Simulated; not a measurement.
**TiPbO3, relaxation**

Input:

```yaml
crystal:
  lattice:
    - [7.90527688, 0.0, 0.0]
    - [0.0, 3.95263844, 0.0]
    - [0.0, 0.0, 4.13549749]
  atoms:
    - { symbol: Pb, position: [0.0, 0.0, 0.0] }
    - { symbol: Pb, position: [0.5, 0.0, 0.0] }
    - { symbol: Ti, position: [0.25, 0.5, 0.5325] }
    - { symbol: Ti, position: [0.75, 0.5, 0.5325] }
    - { symbol: O, position: [0.25, 0.5, 0.096] }
    - { symbol: O, position: [0.75, 0.5, 0.096] }
    - { symbol: O, position: [0.25, 0.0, 0.596] }
    - { symbol: O, position: [0.75, 0.0, 0.596] }
    - { symbol: O, position: [0.0, 0.5, 0.596] }
    - { symbol: O, position: [0.5, 0.5, 0.596] }
kpoints:
  mp_grid: { grid: [3, 5, 4], shift: [0, 0, 0] }
magnetization:
  spin_polarized: true
scf:
  occupations: { method: fermi_dirac }
  lower_state_search: "off"
hamiltonian:
  pseudopotentials: { kind: paw }
  xc: r2scan
basis:
  ecutwfc: 500
  fft_grid_basis: typed
relax:
  max_steps: 80
output:
  forces: true
  stress: true
  eigenvalues: true
  bader: false
  populations: true
  elf: true
  write_potential: true
  volumetric_format: npy
  dos:
    e_range: [-12, 8]
    de: 0.05
    projected: { site_lists: { O: [O], Pb: [Pb], Ti: [Ti] } }
checkpoint:
  read: saved_state
```

The command:

```bash
dft run input.yaml --threads 2 --pin off --max-ram 4096MiB --backend cpu --events-out ev --progress --plain --runs-dir out
```

Origin of the cell: a database entry, scaled a little.

The smearing width isn't typed, so it takes its default of 0.1 eV.

The saved state is a converged single point of the same cell.

Steps:

| step | ΔF (meV/atom) | max force component (eV/Å) | SCF iterations | step was |
| --- | --- | --- | --- | --- |
| 1 | 0.0 | 0.417 | 7 | accepted |
| 2 | -3.0 | 0.761 | 6 | accepted |
| 3 | -6.2 | 0.179 | 5 | accepted |
| 4 | -6.4 | 0.018 | 5 | accepted |
| 5 | -6.4 | 0.018 | 5 | accepted |
| 6 | -6.4 | 0.000 | 4 | accepted |

Before:

Space group P4mm (No. 99); the run's cell has a = 7.905 Å, b = 3.953 Å, c = 4.135 Å, α = 90.00°, β = 90.00°, γ = 90.00°. Shortest distances: O–Ti 1.81 Å, O–Pb 2.59 Å, O–O 2.79 Å, Pb–Ti 3.40 Å.

The relaxed structure.

Space group P4mm (No. 99); the run's cell has a = 7.905 Å, b = 3.953 Å, c = 4.135 Å, α = 90.00°, β = 90.00°, γ = 90.00°. Shortest distances: O–Ti 1.76 Å, O–Pb 2.51 Å, O–O 2.79 Å, Pb–Ti 3.36 Å.

```
CELL_PARAMETERS angstrom
7.90528 0.00000 0.00000
0.00000 3.95264 0.00000
0.00000 0.00000 4.13550
ATOMIC_POSITIONS crystal
Pb 0.00000 0.00000 0.97951
Pb 0.50000 0.00000 0.97951
Ti 0.25000 0.50000 0.52714
Ti 0.75000 0.50000 0.52714
O 0.25000 0.50000 0.10206
O 0.75000 0.50000 0.10206
O 0.25000 0.00000 0.60588
O 0.75000 0.00000 0.60588
O 0.00000 0.50000 0.60590
O 0.50000 0.50000 0.60590
```

```
Free energy lowered by  : 6.4 meV/atom
Final pressure          : -2.51 GPa
Relaxation steps listed : 6
Gap on the mesh         : 2.08 eV
```

Caveats: no spin-orbit coupling, though heavy elements are present; spin is on but no moment was typed; the SCF threshold is looser than advised for a stress; the relaxation held the start's symmetry, so the end may be a saddle point.

The run took 110 s on 2 threads of Arm Neoverse V2, on a shared host, peak memory 0.81 GiB, from a saved density.
